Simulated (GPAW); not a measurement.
Set up this calculation in GPAW 26.7.0, as an ASE script.

| Quantity | Value |
| --- | --- |
| Task | dielectric tensor |
| Functional | GLLB-SC |
| Potentials or basis | the program's PAW data sets (release 1.2.1) made for this functional |
| Cutoff | 550 eV |
| Basis | pw |
| k mesh | 8 × 8 × 8 |
| Occupations | fermi-dirac, width 0.001 eV |
| Spin | no spin polarisation |
| Response ecut | 80 eV |
| Maxiter | 150 |
| Response k mesh | 15 × 15 × 15 |
| Response bands | 20 |
| Kernels | ["RPA", "LR0.1", "ALDA_X"] |
| Coarser k mesh | 11 × 11 × 11 |

The structure of BAs lies in BAs.xyz:

```xyz
2
Lattice="0.0000000000 2.3885000000 2.3885000000 2.3885000000 0.0000000000 2.3885000000 2.3885000000 2.3885000000 0.0000000000" Properties=species:S:1:pos:R:3 pbc="T T T"
As     3.5741633425      3.5966606240      3.5781807995
B     -0.0088923855      0.0224136840     -0.0018510875
```

The cell isn't the ideal one: atoms moved at random, drawn with an rms of 0.02 Å.

These files were run (other wordings do the same):

run.py

```python
import numpy as np
from ase.dft.bandgap import bandgap
from ase.io import read, write
from gpaw import GPAW, PW
from gpaw.response.df import DielectricFunction

atoms = read('BAs.xyz')

calc = GPAW(mode=PW(550),
            xc='GLLBSC',
            kpts={'size': (8, 8, 8), 'gamma': True},
            occupations={'name': 'fermi-dirac', 'width': 0.001},
            nbands=11,
            convergence={'density': 1e-06},
            maxiter=150,
            txt='gpaw.txt')
atoms.calc = calc
energy = atoms.get_potential_energy()
calc.write('gs.gpw')
write('result.traj', atoms)
print('Fermi level:', round(calc.get_fermi_level(), 4), 'eV')
print(f'Gap: {bandgap(calc)[0]:.4f} eV, direct: {bandgap(calc, direct=True)[0]:.4f} eV')

for size in [(11, 11, 11), (15, 15, 15)]:
    name = 'x'.join(str(n) for n in size)
    dense = calc.fixed_density(kpts={'size': size, 'gamma': True},
                               nbands=26, convergence={'bands': 20},
                               update_fermi_level=True, txt=f'dense-{name}.txt')
    dense.write(f'{name}.gpw', mode='all')
    df = DielectricFunction(f'{name}.gpw', frequencies=np.array([0.0]), hilbert=False, eta=0.001,
                            ecut=80, nbands=20, intraband=False, txt=f'df-{name}.txt')
    for xc in ['RPA', 'LR0.1', 'ALDA_X']:
        for direction in ['x', 'y', 'z', [0, 1, 1], [1, 0, 1], [1, 1, 0]]:
            e0, e = df.get_macroscopic_dielectric_constant(xc=xc, direction=direction)
            print(f'{name} {xc} {direction}: {e0:.4f} without, {e:.4f} with local fields')
```

Potentials or basis: the program's PAW data sets (release 1.2.1) made for this functional, pw.

Command:

```console
$ OMP_NUM_THREADS=1 python run.py
```

Results of the run:

```json
{
 "Band gap on the k mesh, Kohn-Sham part alone": "1.20 eV, indirect (least direct gap 3.27 eV)",
 "Electronic dielectric tensor (diagonal)": "8.92"
}
```

Caveat: a model potential gives levels but no total energy; the long-wavelength limit can be off by a per cent or two; response on these states lacks terms of the Hamiltonian; an odd mesh through Γ misses points on the zone boundary, where band edges often lie.

Run time: 12 min on 1 thread of Arm Neoverse V1 (shared host), peak memory 1.4 GiB.
